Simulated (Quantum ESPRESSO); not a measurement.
# Cr (P6_3/mmc) in Quantum ESPRESSO: further runs

The runs below take Cr through band structure, single point, equation of state, with PBEsol, LDA.

Everything below comes from runs of Quantum ESPRESSO 7.5. Logs are shortened: lines on timing, memory, paths and dates and some standing lists are left out, and cuts for length are marked.

## Step 1: Starting point

It takes space group P6_3/mmc (No. 194, hexagonal). Conventional cell: a = 2.714 Å, b = 2.714 Å, c = 4.410 Å, α = 90.00°, β = 90.00°, γ = 120.00°. Cr (site symmetry -6m2) is surrounded by 12 Cr at 2.71 Å.

This isn't the form of Cr at room conditions, which is bcc.

## Step 2: Band structure, PBEsol, collinear spin, ferromagnetic start

pw.in

```
&CONTROL
  calculation = 'scf'
  prefix = 'pwscf'
  outdir = './tmp'
  pseudo_dir = './pseudo'
  tprnfor = .true.
  tstress = .true.
  disk_io = 'low'
/
&SYSTEM
  ibrav = 0
  celldm(1) = 8
  nat = 2
  ntyp = 1
  ecutwfc = 45
  ecutrho = 360
  nbnd = 24
  occupations = 'smearing'
  smearing = 'fd'
  degauss = 0.00367493
  nspin = 2
  starting_magnetization(1) = 0.2143
/
&ELECTRONS
  conv_thr = 4d-10
  electron_maxstep = 120
  mixing_beta = 0.3
/
ATOMIC_SPECIES
Cr    51.9961 cr_pbesol_v1.5.uspp.F.UPF
CELL_PARAMETERS alat
  0.6410895877793   0.0000000000000   0.0000000000000
 -0.3205447938896   0.5551998691254   0.0000000000000
  0.0000000000000   0.0000000000000   1.0417115262000
ATOMIC_POSITIONS crystal
Cr     0.6666666667    0.3333333333    0.7500000000
Cr     0.3333333333    0.6666666667    0.2500000000
K_POINTS automatic
11 11 6 0 0 0
```

bands.in

```
&CONTROL
  calculation = 'bands'
  prefix = 'pwscf'
  outdir = './tmp'
  pseudo_dir = './pseudo'
  disk_io = 'low'
  verbosity = 'high'
/
&SYSTEM
  ibrav = 0
  celldm(1) = 8
  nat = 2
  ntyp = 1
  ecutwfc = 45
  ecutrho = 360
  nbnd = 24
  occupations = 'smearing'
  smearing = 'fd'
  degauss = 0.00367493
  nspin = 2
  starting_magnetization(1) = 0.2143
/
&ELECTRONS
  conv_thr = 1d-08
  electron_maxstep = 120
  mixing_beta = 0.3
  diago_full_acc = .true.
  startingwfc = 'random'
/
ATOMIC_SPECIES
Cr    51.9961 cr_pbesol_v1.5.uspp.F.UPF
CELL_PARAMETERS alat
  0.6410895877793   0.0000000000000   0.0000000000000
 -0.3205447938896   0.5551998691254   0.0000000000000
  0.0000000000000   0.0000000000000   1.0417115262000
ATOMIC_POSITIONS crystal
Cr     0.6666666667    0.3333333333    0.7500000000
Cr     0.3333333333    0.6666666667    0.2500000000
K_POINTS crystal
60
 0.0000000000  0.0000000000  0.0000000000 1
 0.0714285714  0.0000000000  0.0000000000 1
 0.1428571429  0.0000000000  0.0000000000 1
 0.2142857143  0.0000000000  0.0000000000 1
 0.2857142857  0.0000000000  0.0000000000 1
 0.3571428571  0.0000000000  0.0000000000 1
 0.4285714286  0.0000000000  0.0000000000 1
 0.5000000000  0.0000000000  0.0000000000 1
 0.4583333333  0.0833333333  0.0000000000 1
 0.4166666667  0.1666666667  0.0000000000 1
 0.3750000000  0.2500000000  0.0000000000 1
 0.3333333333  0.3333333333  0.0000000000 1
 0.2962962963  0.2962962963  0.0000000000 1
 0.2592592593  0.2592592593  0.0000000000 1
 0.2222222222  0.2222222222  0.0000000000 1
 0.1851851852  0.1851851852  0.0000000000 1
 0.1481481481  0.1481481481  0.0000000000 1
 0.1111111111  0.1111111111  0.0000000000 1
 0.0740740741  0.0740740741  0.0000000000 1
 0.0370370370  0.0370370370  0.0000000000 1
 0.0000000000  0.0000000000  0.0000000000 1
 0.0000000000  0.0000000000  0.1250000000 1
 0.0000000000  0.0000000000  0.2500000000 1
 0.0000000000  0.0000000000  0.3750000000 1
 0.0000000000  0.0000000000  0.5000000000 1
 0.0625000000  0.0000000000  0.5000000000 1
 0.1250000000  0.0000000000  0.5000000000 1
 0.1875000000  0.0000000000  0.5000000000 1
 0.2500000000  0.0000000000  0.5000000000 1
 0.3125000000  0.0000000000  0.5000000000 1
 0.3750000000  0.0000000000  0.5000000000 1
 0.4375000000  0.0000000000  0.5000000000 1
 0.5000000000  0.0000000000  0.5000000000 1
 0.4666666667  0.0666666667  0.5000000000 1
 0.4333333333  0.1333333333  0.5000000000 1
 0.4000000000  0.2000000000  0.5000000000 1
 0.3666666667  0.2666666667  0.5000000000 1
 0.3333333333  0.3333333333  0.5000000000 1
 0.3030303030  0.3030303030  0.5000000000 1
 0.2727272727  0.2727272727  0.5000000000 1
 0.2424242424  0.2424242424  0.5000000000 1
 0.2121212121  0.2121212121  0.5000000000 1
 0.1818181818  0.1818181818  0.5000000000 1
 0.1515151515  0.1515151515  0.5000000000 1
 0.1212121212  0.1212121212  0.5000000000 1
 0.0909090909  0.0909090909  0.5000000000 1
 0.0606060606  0.0606060606  0.5000000000 1
 0.0303030303  0.0303030303  0.5000000000 1
 0.0000000000  0.0000000000  0.5000000000 1
 0.5000000000  0.0000000000  0.5000000000 1
 0.5000000000  0.0000000000  0.3750000000 1
 0.5000000000  0.0000000000  0.2500000000 1
 0.5000000000  0.0000000000  0.1250000000 1
 0.5000000000  0.0000000000  0.0000000000 1
 0.3333333333  0.3333333333  0.0000000000 1
 0.3333333333  0.3333333333  0.1000000000 1
 0.3333333333  0.3333333333  0.2000000000 1
 0.3333333333  0.3333333333  0.3000000000 1
 0.3333333333  0.3333333333  0.4000000000 1
 0.3333333333  0.3333333333  0.5000000000 1
```

Potentials or basis: GBRV 1.5 PBEsol.

Run with:

```
$ OMP_NUM_THREADS=1 mpirun -n 2 pw.x -nk 2 -in pw.in > pw.out
$ OMP_NUM_THREADS=1 mpirun -n 2 pw.x -nk 2 -in bands.in > bands.out
```

pw.out:

```text
This program is part of the open-source Quantum ESPRESSO suite
     for quantum simulation of materials; please cite
         "P. Giannozzi et al., J. Phys.:Condens. Matter 21 395502 (2009);
         "P. Giannozzi et al., J. Phys.:Condens. Matter 29 465901 (2017);
         "P. Giannozzi et al., J. Chem. Phys. 152 154105 (2020);
     in publications or presentations arising from this work. More details at

     Message from routine setup:
     using ibrav=0 with symmetry is DISCOURAGED, use correct ibrav instead

     K-points division:     npool     =       2
     Subspace diagonalization in iterative solution of the eigenvalue problem:
     a serial algorithm will be used

     G-vector sticks info
     --------------------
     sticks:   dense  smooth     PW     G-vecs:    dense   smooth      PW
     Sum         649     313    109                21891     7691    1389

     Using Slab Decomposition

     bravais-lattice index     =            0
     lattice parameter (alat)  =       8.0000  a.u.
     unit-cell volume          =     189.8390 (a.u.)^3
     number of atoms/cell      =            2
     number of atomic types    =            1
     number of electrons       =        28.00
     number of Kohn-Sham states=           24
     kinetic-energy cutoff     =      45.0000  Ry
     charge density cutoff     =     360.0000  Ry
     scf convergence threshold =      4.0E-10
     mixing beta               =       0.3000
     number of iterations used =            8  plain     mixing
     Exchange-correlation= SLA  PW   PSX  PSC
                           (   1   4  10   8   0   0   0)

     celldm(1)=   8.000000  celldm(2)=   0.000000  celldm(3)=   0.000000
     celldm(4)=   0.000000  celldm(5)=   0.000000  celldm(6)=   0.000000

     crystal axes: (cart. coord. in units of alat)
               a(1) = (   0.641090   0.000000   0.000000 )
               a(2) = (  -0.320545   0.555200   0.000000 )
               a(3) = (   0.000000   0.000000   1.041712 )

     reciprocal axes: (cart. coord. in units 2 pi/alat)
               b(1) = (  1.559844  0.900577 -0.000000 )
               b(2) = (  0.000000  1.801153  0.000000 )
               b(3) = (  0.000000 -0.000000  0.959959 )

     PseudoPot. # 1 for Cr read from file:
     cr_pbesol_v1.5.uspp.F.UPF
     Pseudo is Ultrasoft + core correction, Zval = 14.0
     Generated by new atomic code, or converted to UPF format
     Using radial grid of  857 points,  6 beta functions with:
                l(1) =   0
                l(2) =   0
                l(3) =   1
                l(4) =   1
                l(5) =   2
                l(6) =   2
     Q(r) pseudized with  8 coefficients,  rinner =    0.950   0.950   0.950
                                                       0.950   0.950

     atomic species   valence    mass     pseudopotential
     Cr               14.00    51.99610     Cr( 1.00)

     Starting magnetic structure
     atomic species   magnetization
     Cr              0.214

     24 Sym. Ops., with inversion, found (12 have fractional translation)

   Cartesian axes

     site n.     atom                  positions (alat units)
         1        Cr     tau(   1) = (   0.3205448   0.1850666   0.7812836  )
         2        Cr     tau(   2) = (  -0.0000000   0.3701332   0.2604279  )

     number of k points=    64  Fermi-Dirac smearing, width (Ry)=  0.0037
                       cart. coord. in units 2pi/alat
        k(    1) = (   0.0000000   0.0000000   0.0000000), wk =   0.0013774
        k(    2) = (   0.0000000   0.0000000   0.1599931), wk =   0.0027548
        k(    3) = (   0.0000000   0.0000000   0.3199862), wk =   0.0027548
        k(    4) = (   0.0000000   0.0000000  -0.4799793), wk =   0.0013774
        k(    5) = (   0.0000000   0.1637412   0.0000000), wk =   0.0082645
        k(    6) = (   0.0000000   0.1637412   0.1599931), wk =   0.0165289
[... 56 lines left out ...]
        k(   63) = (   0.4254121   0.9005766   0.3199862), wk =   0.0165289
[... 52 lines left out ...]

     iteration #  4     ecut=    45.00 Ry     beta= 0.30
     Davidson diagonalization with overlap
     ethr =  7.55E-05,  avg # of iterations =  2.8

     negative rho (up, down):  0.000E+00 5.029E-03

     total energy              =    -350.63665989 Ry
     estimated scf accuracy    <       0.09715089 Ry

     total magnetization       =     3.06 Bohr mag/cell
     absolute magnetization    =     3.07 Bohr mag/cell

     iteration #  5     ecut=    45.00 Ry     beta= 0.30
     Davidson diagonalization with overlap
     ethr =  7.55E-05,  avg # of iterations =  2.8

     negative rho (up, down):  0.000E+00 5.388E-03

     total energy              =    -350.66286829 Ry
     estimated scf accuracy    <       0.00999821 Ry

     total magnetization       =     3.05 Bohr mag/cell
     absolute magnetization    =     3.06 Bohr mag/cell

     iteration #  6     ecut=    45.00 Ry     beta= 0.30
     Davidson diagonalization with overlap
     ethr =  3.57E-05,  avg # of iterations =  1.1

     negative rho (up, down):  0.000E+00 3.904E-03

     total energy              =    -350.65936299 Ry
     estimated scf accuracy    <       0.01851303 Ry

     total magnetization       =     3.27 Bohr mag/cell
     absolute magnetization    =     3.27 Bohr mag/cell
[... 115 lines left out ...]
     total energy              =    -350.66649845 Ry
     estimated scf accuracy    <       0.00000125 Ry

     total magnetization       =     1.73 Bohr mag/cell
     absolute magnetization    =     1.73 Bohr mag/cell

     iteration # 17     ecut=    45.00 Ry     beta= 0.30
     Davidson diagonalization with overlap
     ethr =  3.41E-09,  avg # of iterations =  2.1

     negative rho (up, down):  0.000E+00 1.885E-03

     total energy              =    -350.66649061 Ry
     estimated scf accuracy    <       0.00000405 Ry

     total magnetization       =     1.69 Bohr mag/cell
     absolute magnetization    =     1.70 Bohr mag/cell

     iteration # 18     ecut=    45.00 Ry     beta= 0.30
     Davidson diagonalization with overlap
     ethr =  3.41E-09,  avg # of iterations =  2.5

     negative rho (up, down):  0.000E+00 1.893E-03

     total energy              =    -350.66652349 Ry
     estimated scf accuracy    <       0.00000010 Ry

     total magnetization       =     1.75 Bohr mag/cell
     absolute magnetization    =     1.75 Bohr mag/cell

     iteration # 19     ecut=    45.00 Ry     beta= 0.30
     Davidson diagonalization with overlap
     ethr =  3.48E-10,  avg # of iterations =  2.0

     negative rho (up, down):  0.000E+00 1.903E-03

     total energy              =    -350.66652362 Ry
     estimated scf accuracy    <       0.00000003 Ry

     total magnetization       =     1.76 Bohr mag/cell
     absolute magnetization    =     1.76 Bohr mag/cell

     iteration # 20     ecut=    45.00 Ry     beta= 0.30
     Davidson diagonalization with overlap
     ethr =  1.17E-10,  avg # of iterations =  2.1

     negative rho (up, down):  0.000E+00 1.903E-03

     Magnetic moment per site  (integrated on atomic sphere of radius R)
     atom   1 (R=0.264)  charge= 12.5388  magn=  0.8080
     atom   2 (R=0.264)  charge= 12.5388  magn=  0.8080

     End of self-consistent calculation

     Number of k-points >= 100: set verbosity='high' to print the bands.

     the Fermi energy is    15.1527 ev

!    total energy              =    -350.66652389 Ry
     estimated scf accuracy    <          2.9E-10 Ry
     smearing contrib. (-TS)   =      -0.00249126 Ry
     internal energy E=F+TS    =    -350.66403263 Ry

     The total energy is F=E-TS. E is the sum of the following terms:
     one-electron contribution =    -140.32435397 Ry
     hartree contribution      =      81.98718845 Ry
     xc contribution           =     -44.13503049 Ry
     ewald contribution        =    -248.19183662 Ry

     total magnetization       =     1.76 Bohr mag/cell
     absolute magnetization    =     1.76 Bohr mag/cell

     convergence has been achieved in  20 iterations

     negative rho (up, down):  0.000E+00 1.903E-03

     Forces acting on atoms (cartesian axes, Ry/au):

     atom    1 type  1   force =     0.00000000   -0.00000000    0.00000000
     atom    2 type  1   force =    -0.00000000    0.00000000    0.00000000

     Total force =     0.000000     Total SCF correction =     0.000000

     Computing stress (Cartesian axis) and pressure

     negative rho (up, down):  0.000E+00 1.903E-03
          total   stress  (Ry/bohr**3)                   (kbar)     P=     -319.05
  -0.00226048   0.00000000   0.00000000         -332.53        0.00        0.00
   0.00000000  -0.00226048   0.00000000            0.00     -332.53        0.00
   0.00000000   0.00000000  -0.00198564            0.00        0.00     -292.10

=------------------------------------------------------------------------------=
   JOB DONE.
=------------------------------------------------------------------------------=
```

It took 66 s on 2 MPI ranks of Arm Neoverse V1, shared host; peak memory 0.22 GiB.

What came out:

- Free energy: -4771.0611 eV
- Pressure: -31.9 GPa
- Band gap on the k mesh: none (metal or under the smearing width)
- Net moment: 1.76 μB per cell
- Absolute moment: 1.76 μB per cell
- Site moments: Cr +0.81 μB
- Valence electrons inside the program's atomic spheres: Cr 12.54

Levels at the corners of the path, in eV from the Fermi level:
Spin up:
```
point  band 12  band 13  band 14  band 15  band 16  band 17  band 18  band 19
    Γ    -0.67    -0.64    -0.30    -0.30     0.15     0.15     0.35     1.40
    M    -1.20    -0.81    -0.71    -0.25     1.56     1.67     1.73     2.94
    K    -2.17    -1.05    -1.05    -0.03     1.31     1.31     1.40     5.29
    Γ    -0.67    -0.64    -0.30    -0.30     0.15     0.15     0.35     1.40
    A    -1.14    -0.73    -0.73    -0.73    -0.73     1.05     1.05     1.05
    L    -2.03     0.25     0.25     0.69     0.69     1.66     1.66     2.51
    H    -2.15    -1.29    -1.29     0.10     0.10     1.51     1.51     6.23
    A    -1.14    -0.73    -0.73    -0.73    -0.73     1.05     1.05     1.05
    L    -2.03     0.25     0.25     0.69     0.69     1.66     1.66     2.51
    M    -1.20    -0.81    -0.71    -0.25     1.56     1.67     1.73     2.94
    K    -2.17    -1.05    -1.05    -0.03     1.31     1.31     1.40     5.29
    H    -2.15    -1.29    -1.29     0.10     0.10     1.51     1.51     6.23
```
Spin down:
```
point  band 11  band 12  band 13  band 14  band 15  band 16
    Γ     0.02     0.08     0.08     0.47     0.47     0.64
    M    -2.26    -0.78    -0.05    -0.01     0.42     2.39
    K    -1.78    -1.59    -0.34    -0.34     0.74     2.05
    Γ     0.02     0.08     0.08     0.47     0.47     0.64
    A    -0.56    -0.56     0.03     0.03     0.03     0.03
    L    -1.39    -1.39     1.05     1.05     1.18     1.18
    H    -1.52    -1.52    -0.70    -0.70     0.89     0.89
    A    -0.56    -0.56     0.03     0.03     0.03     0.03
    L    -1.39    -1.39     1.05     1.05     1.18     1.18
    M    -2.26    -0.78    -0.05    -0.01     0.42     2.39
    K    -1.78    -1.59    -0.34    -0.34     0.74     2.05
    H    -1.52    -1.52    -0.70    -0.70     0.89     0.89
```

Caveat: the pressure on the cell as given is tens of GPa.

(Continued in part 2 of 2.)
